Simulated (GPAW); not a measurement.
Set up this calculation in GPAW 26.7.0, as an ASE script.

```yaml
Task: relaxation of cell and atoms
Functional: LDA
Potentials_or_basis: the program's PAW data sets (release 1.2.1) made for this functional
Cutoff: 800 eV
Basis: pw
k_mesh: 8 × 8 × 8
Occupations: fermi-dirac, width 0.05 eV
Spin: collinear spin, ferromagnetic start
Starting_moments: "[2.0, 0.0] μB"
Target_pressure: 30 GPa
Maxiter: 150
Optimizer: BFGS
Fmax: 0.02 eV/Å
Max_steps: 60
Target_pressure: 30 GPa
Convergence: density=1e-05 forces=0.0001
```

The structure of CoO lies in CoO.xyz:

```xyz
2
Lattice="0.0000000000 2.1315000000 2.1315000000 2.1315000000 0.0000000000 2.1315000000 2.1315000000 2.1315000000 0.0000000000" Properties=species:S:1:pos:R:3 pbc="T T T"
Co     0.0000000000      0.0000000000      0.0000000000
O      2.1315000000      2.1315000000      2.1315000000
```

One way to write it, as run:

run.py

```python
from ase.filters import FrechetCellFilter
from ase.io import read, write
from ase.optimize import BFGS
from ase.units import GPa
from gpaw import GPAW, PW

atoms = read('CoO.xyz')
atoms.set_initial_magnetic_moments([2.0, 0.0])

calc = GPAW(mode=PW(800),
            xc='LDA',
            kpts={'size': (8, 8, 8), 'gamma': True},
            occupations={'name': 'fermi-dirac', 'width': 0.05},
            nbands=17,
            convergence={'density': 1e-05, 'forces': 0.0001},
            maxiter=150,
            txt='gpaw.txt')
atoms.calc = calc
opt = BFGS(FrechetCellFilter(atoms, scalar_pressure=30 * GPa), trajectory='relax.traj', logfile='-')
done = opt.run(fmax=0.02, steps=60)
calc.write('gs.gpw')
write('result.traj', atoms)
print('Converged:', done)
print('Cell:', atoms.cell.cellpar().round(4))
print('Volume:', round(atoms.get_volume(), 4))
print(atoms.get_scaled_positions().round(5))
```

Potentials or basis: the program's PAW data sets (release 1.2.1) made for this functional, pw.

Command:

```console
$ OMP_NUM_THREADS=1 python run.py
```

It gave:

The relaxed volume is 7.64 Å³/atom, the relaxed cell is a = 2.786 Å, b = 2.786 Å, c = 2.786 Å, α = 60.00°, β = 60.00°, γ = 60.00° and the space group after relaxing (to 0.05 Å) is Fm-3m (No. 225). The energy change on relaxing (the enthalpy is what falls) is -4.2 meV/atom, the ionic steps are 5 and the pressure after relaxing is 30.0 GPa. The band gap on the k mesh is none (metal or under the smearing width) and the net moment is 1.72 μB per cell. The site moments are Co +1.53; O +0.11 μB.

Caveat: each step starts from the last one's moments, so a moment once lost doesn't come back; the real-space grid changes only in steps as the cell moves; the volume moved by over 15 % at a fixed basis, so the end points are rough; a cell with one magnetic atom can't hold antiferromagnetic order, which such compounds often take; semilocal functionals often make such compounds metallic where correlation or magnetic order opens a gap, which also shifts bond lengths.

It took 98 s on 1 thread of Arm Neoverse V1, with other jobs on the host, peak memory 0.21 GiB.
